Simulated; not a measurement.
# SiO2: a test of stability by relaxation

This session takes SiO2 and sets out to break the symmetry and see whether a relaxation comes back.

Computed with an electronic-structure code (DFT PBEsol, scalar-relativistic, plane waves, PAW, unless a step's input says otherwise).

1 further run of the same task is left out (set aside as unsound or not needed). Runs told in other sessions of the task aren't counted.

**1. The system as given**

It takes space group P4_32_12 (No. 96, tetragonal). The conventional cell has a = 5.031 Å, b = 5.031 Å, c = 7.011 Å, α = 90.00°, β = 90.00°, γ = 90.00°. Around Si (site symmetry 2) lie 4 O at 1.62 Å. O (site symmetry 1) has 2 Si at 1.62 Å in its first shell of neighbours.

Structure file:

```
CELL_PARAMETERS angstrom
5.03103 0.00000 0.00000
0.00000 5.03103 0.00000
0.00000 0.00000 7.01064
ATOMIC_POSITIONS crystal
Si 0.79771 0.79771 0.50000
Si 0.70229 0.29771 0.25000
Si 0.20229 0.20229 0.00000
Si 0.29771 0.70229 0.75000
O 0.26029 0.39882 0.82197
O 0.10118 0.76029 0.57197
O 0.73971 0.60118 0.32197
O 0.89882 0.23971 0.07197
O 0.76029 0.10118 0.42803
O 0.60118 0.73971 0.67803
O 0.23971 0.89882 0.92803
O 0.39882 0.26029 0.17803
```

This cell was relaxed beforehand with the same method: volume 14.79 Å³/atom, gap on the mesh 5.57 eV.

**2. The undisturbed cell**

input.yaml

```yaml
crystal:
  lattice:
    - [5.0310318096, 0.0, 0.0]
    - [0.0, 5.0310318096, 0.0]
    - [0.0, 0.0, 7.0106427619]
  atoms:
    - { symbol: Si, position: [0.7977057924, 0.7977057924, 0.5] }
    - { symbol: Si, position: [0.7022942076, 0.2977057924, 0.25] }
    - { symbol: Si, position: [0.2022942076, 0.2022942076, 0.0] }
    - { symbol: Si, position: [0.2977057924, 0.7022942076, 0.75] }
    - { symbol: O, position: [0.2602933157, 0.3988188958, 0.8219652075] }
    - { symbol: O, position: [0.1011811042, 0.7602933157, 0.5719652075] }
    - { symbol: O, position: [0.7397066843, 0.6011811042, 0.3219652075] }
    - { symbol: O, position: [0.8988188958, 0.2397066843, 0.0719652075] }
    - { symbol: O, position: [0.7602933157, 0.1011811042, 0.4280347925] }
    - { symbol: O, position: [0.6011811042, 0.7397066843, 0.6780347925] }
    - { symbol: O, position: [0.2397066843, 0.8988188958, 0.9280347925] }
    - { symbol: O, position: [0.3988188958, 0.2602933157, 0.1780347925] }
basis:
  ecutwfc: 420
kpoints:
  mp_grid: { grid: [4, 4, 4] }
hamiltonian:
  xc: pbesol
scf:
  occupations: { method: gaussian, width: 0.05 }
output:
  forces: true
  stress: true
  eigenvalues: true
  write_density: true
  write_potential: true
  elf: true
  volumetric_format: npy
```

Command:

```sh
$ dft run input.yaml --threads 2 --pin off --max-ram 5120MiB --backend cpu --events-out ev --progress --plain --runs-dir out
```

Output:

```text
Warning: RAYON_NUM_THREADS=2 ignored (pool sized by the plan → 2); use --threads N
Engine: dft, aarch64-unknown-linux-gnu
Pseudopotentials: kind: paw
Pseudopotential: Si, paw, valence charge 4, recommended cutoff 420 eV (normal), Si.paw
Pseudopotential: O, paw, valence charge 6, recommended cutoff 420 eV (normal), O.paw
Functional definition: PBEsol
  exchange = pbesol_x
  correlation = pbesol_c
Crystal: 12 atoms, lattice volume = 177.448 Å³
Basis set: ecut = 420 eV, 3491 PW (Γ), exchange–correlation on 72×72×96 points (8 copies of the dense FFT grid, shifted against one another)
Bands: 44, of which v1, the nominal top of the filled ones, is band 32 counted from 1 (31 counted from 0)
Symmetry: 8 space group operations
Space group: P43212 (ITA 96), of the structure as read, at distance tolerance 5.6e-5 Å
k-points: 18 of 64
Non-local potential: Si, projectors of the file, l = 0: 2, l = 1: 2, l = 2: 2
Non-local potential: O, projectors of the file, l = 0: 2, l = 1: 2, l = 2: 1
PAW form: soft (Blöchl's): semilocal exchange-correlation on the pseudo side does not see the compensation charge
PAW frozen core: Si, regenerated for the run's functional, and the local potential with it (the file was generated under x = pbe(κ = 0.804, μ = 0.2195149727645171), c = pbe(β = 0.06672455060314922))
PAW frozen core: O, regenerated for the run's functional, and the local potential with it (the file was generated under x = pbe(κ = 0.804, μ = 0.2195149727645171), c = pbe(β = 0.06672455060314922))
PAW one-centre angular grid: Si, 110 points (default); XC on 64 Gauss nodes
PAW one-centre angular grid: O, 110 points (default); XC on 64 Gauss nodes
Initial density: superposition of atomic densities (neutral atoms: chi_scale 0, normalization atom), corrected by the library's trained network
Initial wavefunctions: pseudopotential atomic-orbital guess
Functional: x = pbesol(κ = 0.804, μ = 0.12345679012345678), c = pbesol(β = 0.046)
SCF iter   1: F=—  HF=-6986.502532 eV  |F-HF|=—  |Δ(HF+E_count)|=         —  Δρ=1.06e-2  dr2=1.49e-1  ethr=1.77e-3  ⟨swp⟩=7.1  Hψ=4159  notcnv=0  defer=24
preconditioner: auto → Resta (q_TF=auto, 2.302 Å⁻¹)  ε∞=2.8  [insulator: Δε(μ)=5.445 eV  Ē_g=16.398 eV  σ=0.050 eV  W_gap=1.00  n_scr=36 (ndim 8)  ℏωp=22.3 eV  f_vac=0.239  D(μ)=0.00/eV (n_scr^D=0)  ε∞_Penn≈2.8]
SCF iter   2: F=—  HF=-6986.461853 eV  |F-HF|=—  |Δ(HF+E_count)|=   4.07e-2  Δρ=1.48e-3  dr2=1.23e-3  ethr=2.33e-4  ⟨swp⟩=2.4  Hψ=1489  notcnv=0  defer=103
SCF iter   3: F=—  HF=-6986.462324 eV  |F-HF|=—  |Δ(HF+E_count)|=   4.70e-4  Δρ=5.81e-4  dr2=2.72e-4  ethr=1.92e-6  ⟨swp⟩=2.0  Hψ=1121  notcnv=0  defer=103
SCF iter   4: F=—  HF=-6986.462637 eV  |F-HF|=—  |Δ(HF+E_count)|=   3.13e-4  Δρ=6.97e-5  dr2=8.72e-6  ethr=4.25e-7  ⟨swp⟩=3.0  Hψ=1328  notcnv=0  defer=103
SCF iter   5: F=—  HF=-6986.463054 eV  |F-HF|=—  |Δ(HF+E_count)|=   4.18e-4  Δρ=1.06e-5  dr2=1.80e-7  ethr=1.36e-8  ⟨swp⟩=2.0  Hψ=1118  notcnv=0  defer=103
SCF iter   6: F=-6986.463055 eV  HF=-6986.463055 eV  |F-HF|=9.53e-9  |Δ(HF+E_count)|=   5.52e-7  Δρ=3.47e-6  dr2=1.74e-8  ethr=1.56e-10  ⟨swp⟩=16.9  Hψ=6260  notcnv=0
SCF 1 converged in 6 iterations: F = -6986.463055 eV  dr2 = 1.74e-8
SCF converged after 6 iterations
Free energy (F): -6986.463055 eV
Harris-Foulkes:  -6986.463055 eV  (|F-HF|=9.53e-9)
Internal energy: -6986.463055 eV  (E = F + TS)
E sigma→0 (E₀):  -6986.463055 eV
Fermi energy:    3.855329 eV
--- Per-component energies (eV) ---
  E_band       = -372.943737
  E_kinetic    = 1603.260554
  E_local      = -4573.822275  (includes V_loc(G=0)·N_el)
  E_nonlocal   = 483.930941
  E_hartree    = 1680.215157
  E_xc         = -805.567844
  E_vxc        = -940.445522  (∫ρ·V_xc dr)
  E_paw        = -3223.789729  (= ΣΔE_a)
  E_vpaw       = -306.315568  (= ΣTr[D̂ρ^β])
  E_aug_tail   = 0.020758  (compensation charges beyond the density's cutoff)
  E_ewald      = -2151.119162
  E_core_change = 0.408546  (= ΣΔE_core)
  E_smearing   = -0.000000  (= −TS)
  E_closure    = -0.000000  (closes the sum)
  Σ components = -6986.463055   (vs F -6986.463055, Δ=0.00e0)
--- Forces (eV/Å), atoms counted from 1 ---
  atom   1  Si     0.00064058     0.00064058    -0.00000000
  atom   2  Si    -0.00064058     0.00064058     0.00000000
  atom   3  Si    -0.00064058    -0.00064058     0.00000000
  atom   4  Si     0.00064058    -0.00064058    -0.00000000
  atom   5  O     -0.00074869    -0.00108655     0.00266350
  atom   6  O      0.00108655    -0.00074869     0.00266350
  atom   7  O      0.00074869     0.00108655     0.00266350
  atom   8  O     -0.00108655     0.00074869     0.00266350
  atom   9  O     -0.00074869     0.00108655    -0.00266350
  atom  10  O      0.00108655     0.00074869    -0.00266350
  atom  11  O      0.00074869    -0.00108655    -0.00266350
  atom  12  O     -0.00108655    -0.00074869    -0.00266350
  max |Σ_I F_I| component: 1.39e-17 eV/Å
--- Stress (GPa, compression-positive) ---
       -0.003738       0.000000       0.000000
        0.000000      -0.003738       0.000000
        0.000000       0.000000       0.014022
  P = ⅓ Tr σ = 0.0022 GPa (0.022 kbar)
--- Band table (eV; the first three rows and the last of 18) ---
  k-point 0: bands = ["-18.2472", "-17.3535", "-17.3535", "-16.1882", "-16.1525", "-16.1504", "-16.1362", "-16.1362", "-8.4659", "-6.3393", "-6.3393", "-4.7081", "-4.6124", "-4.6124", "-4.1236", "-3.9710", "-1.8599", "-1.8512", "-1.8512", "-1.3001", "-1.2291", "-0.9550", "-0.7516", "-0.6984", "-0.6984", "-0.2330", "-0.2330", "-0.1450", "0.3905", "0.7864", "0.7864", "1.0699", "6.6407", "9.7372", "9.7372", "10.0488", "10.0488", "10.5061", "10.7685", "11.9713", "11.9713", "11.9806", "12.1718", "12.2929"]
  k-point 1: bands = ["-18.1848", "-17.7167", "-16.9534", "-16.2938", "-16.1496", "-16.1486", "-16.1390", "-16.1378", "-8.2884", "-7.1076", "-5.6305", "-4.8030", "-4.5827", "-4.5075", "-4.2250", "-4.0729", "-1.8191", "-1.8044", "-1.7357", "-1.2462", "-1.1599", "-0.9333", "-0.9071", "-0.7747", "-0.7378", "-0.6175", "-0.0147", "0.2117", "0.4368", "0.5984", "0.7505", "0.9566", "6.9817", "8.9734", "9.8751", "10.1911", "10.5502", "10.5750", "10.6204", "11.6018", "11.7117", "11.9780", "12.1515", "12.2899"]
  k-point 2: bands = ["-18.0028", "-18.0028", "-16.5747", "-16.5747", "-16.1441", "-16.1441", "-16.1434", "-16.1434", "-7.8000", "-7.8000", "-5.1021", "-5.1021", "-4.4281", "-4.4281", "-4.2992", "-4.2992", "-1.7649", "-1.7649", "-1.4405", "-1.4405", "-1.0006", "-1.0006", "-0.8530", "-0.8530", "-0.8457", "-0.8457", "0.2736", "0.2736", "0.5474", "0.5474", "0.6744", "0.6744", "7.8626", "7.8626", "10.3380", "10.3380", "10.4600", "10.4600", "11.2383", "11.2383", "11.3594", "11.3594", "12.4102", "12.4102"]
  k-point 17: bands = ["-17.3230", "-17.3230", "-17.3230", "-17.3230", "-16.2043", "-16.2043", "-16.2043", "-16.2043", "-6.3686", "-6.3686", "-6.3686", "-6.3686", "-4.0049", "-4.0049", "-4.0049", "-4.0049", "-1.8964", "-1.8964", "-1.8964", "-1.8964", "-1.1602", "-1.1602", "-1.1602", "-1.1602", "-0.2768", "-0.2768", "-0.2768", "-0.2768", "0.4361", "0.4361", "0.4361", "0.4361", "10.1361", "10.1361", "10.1361", "10.1361", "10.6896", "10.6896", "10.6896", "10.6896", "11.2217", "11.2217", "11.2217", "11.2217"]
```

Run time: 7.9 s. Hardware: 2 threads of Arm Neoverse V2, shared host; peak memory 0.41 GiB.

Density in a lattice plane of the grid's cell (edges 5.03 and 7.01 Å, at 0.240 of the third edge), which holds O.

Ten even steps from ' ' (0.00 e/Å³) to '@' (6.97 e/Å³):
```
                                    
                                    
        ....                        
          ..                        
                                    
                                    
                                    
                                    
                                    
                                    
                          ......    
                        ........    
                          ....      
                                    
          ..::----....              
          ::**@@##--..        ....  
..        ::**%%##--..      ..::--::
--..      ..::--::..        ::**@@##
==..        ....            ::**@@%%
....                        ..::==--
```
Columns run along the first of these edges and rows up along the second, over one cell in 18 and 20 even steps from the bottom left corner. Atoms in the plane (fractional): O at (0.90, 0.07), O at (0.40, 0.18).

ELF in the same plane.

Ten even steps from ' ' (0.00) to '@' (0.86):
```
**--....::----::..      ..++%%%%%%%%
....--++####**==::        ::==++==--
  ::++##%%%%##**==..          ..    
  --++##%%%%%%**==::                
  ::++####%%##**==..                
  ..--==****++==..                  
      ..::::::..                    
                      ..::------..  
                    ..==**####**++::
::                ..--**%%%%@@%%##++
--                ..--**%%@@@@%%##++
::          ..      --**%%@@@@%%##++
..      ..==++==::..::==##%%%%##++--
      ..++##%%%%##**--..::--====::..
..    ::**@@@@@@@@@@%%--......::--::
**--  ::##@@%%++**@@@@++....++%%%%##
%%**::::##@@%%++**@@%%++::++@@@@@@@@
@@@@++::++@@@@@@@@%%**::::##@@%%++**
@@@@++....++%%%%##**--  ::##@@%%==**
@@%%--..::  ::----..    ::##@@@@@@@@
```
Columns run along the first of these edges and rows up along the second, over one cell in 18 and 20 even steps from the bottom left corner. Atoms in the plane (fractional): O at (0.90, 0.07), O at (0.40, 0.18).

Both are smooth fields of the valence electrons: close to the nuclei they are not physical.

Maxima of ELF outside the ion cores: 0.86 beside O, off the lines to its neighbours, 0.7 Å from O; 0.85 on the O–Si line, 0.7 Å from O.

Reference values: F = -6986.4631 eV; pressure 0.00 GPa; largest force 0.003 eV/Å; gap on the mesh 5.57 eV.

**3. The disturbance**

All atoms moved at random, sigma 0.05 Å a component, cell strained at random, sigma 0.06. Displacements in the unstrained cell, with the mean shift removed:

| atom | ux (Å) | uy (Å) | uz (Å) |
| --- | --- | --- | --- |
| Si1 | 0.062 | -0.034 | -0.007 |
| Si2 | -0.009 | -0.119 | 0.045 |
| Si3 | -0.029 | 0.027 | 0.049 |
| Si4 | 0.041 | 0.050 | 0.075 |
| O5 | -0.053 | 0.049 | 0.022 |
| O6 | 0.091 | 0.037 | 0.129 |
| O7 | -0.042 | -0.006 | -0.054 |
| O8 | 0.003 | -0.047 | -0.025 |
| O9 | -0.043 | 0.079 | -0.034 |
| O10 | 0.022 | 0.011 | -0.097 |
| O11 | -0.072 | -0.008 | -0.077 |
| O12 | 0.028 | -0.038 | -0.027 |

Strain (xx, yy, zz, yz, xz, xy; engineering shear): (0.0161, 0.0585, 0.0660, 0.0888, 0.0168, -0.1075).

**4. The disturbed cell, one point**

input.yaml

```yaml
crystal:
  lattice:
    - [5.112069744, -0.2703518863, 0.0422121282]
    - [-0.2703518863, 5.3252985686, 0.2233823456]
    - [0.0588217611, 0.3112788556, 7.4732322422]
  atoms:
    - { symbol: Si, position: [0.8099516729, 0.7909354638, 0.4990224085] }
    - { symbol: Si, position: [0.7004801918, 0.2739682031, 0.2564838956] }
    - { symbol: Si, position: [0.1966116702, 0.2075804821, 0.007044369] }
    - { symbol: Si, position: [0.3058760167, 0.7122096819, 0.7606609682] }
    - { symbol: O, position: [0.2498304231, 0.4085600129, 0.8251334834] }
    - { symbol: O, position: [0.1193600053, 0.7676467383, 0.590301694] }
    - { symbol: O, position: [0.7314133052, 0.6000577475, 0.3142233179] }
    - { symbol: O, position: [0.8994155416, 0.2302775028, 0.0684599711] }
    - { symbol: O, position: [0.7517530366, 0.1169748724, 0.4232139972] }
    - { symbol: O, position: [0.6056184511, 0.7418625891, 0.664200974] }
    - { symbol: O, position: [0.2253629814, 0.8972546098, 0.9170866001] }
    - { symbol: O, position: [0.4043267041, 0.2526720961, 0.1741683211] }
basis:
  ecutwfc: 420
kpoints:
  mp_grid: { grid: [4, 4, 4] }
hamiltonian:
  xc: pbesol
scf:
  occupations: { method: gaussian, width: 0.05 }
output:
  forces: true
  stress: true
  eigenvalues: true
```

Command:

```sh
$ dft run input.yaml --threads 2 --pin off --max-ram 5120MiB --backend cpu --events-out ev --progress --plain --runs-dir out
```

Output (excerpt; [...] marks lines left out):

```text
Warning: RAYON_NUM_THREADS=2 ignored (pool sized by the plan → 2); use --threads N
[...]
Pseudopotentials: kind: paw
Pseudopotential: Si, paw, valence charge 4, recommended cutoff 420 eV (normal), Si.paw
Pseudopotential: O, paw, valence charge 6, recommended cutoff 420 eV (normal), O.paw
Functional definition: PBEsol
[...]
Crystal: 12 atoms, lattice volume = 202.524 Å³
[...]
  atom   5  O      0.40963291     0.04047073     1.24873912
  atom   6  O     -3.10455804     0.54709328    -2.21098589
  atom   7  O      1.02255526    -0.08405874     1.96302114
  atom   8  O     -1.40550454     0.29730598     2.48035266
[...]
--- Stress (GPa, compression-positive) ---
       -9.456973       2.670619      -0.580900
        2.670619     -17.601447     -10.776676
       -0.580902     -10.776675     -10.039692
  P = ⅓ Tr σ = -12.3660 GPa (-123.660 kbar)
--- Band table (eV; the first three rows and the last of 36) ---
[...]
```

Run time: 14 s. Hardware: 2 threads of Arm Neoverse V2, shared host; peak memory 0.49 GiB.

(Continued in part 2 of 4.)
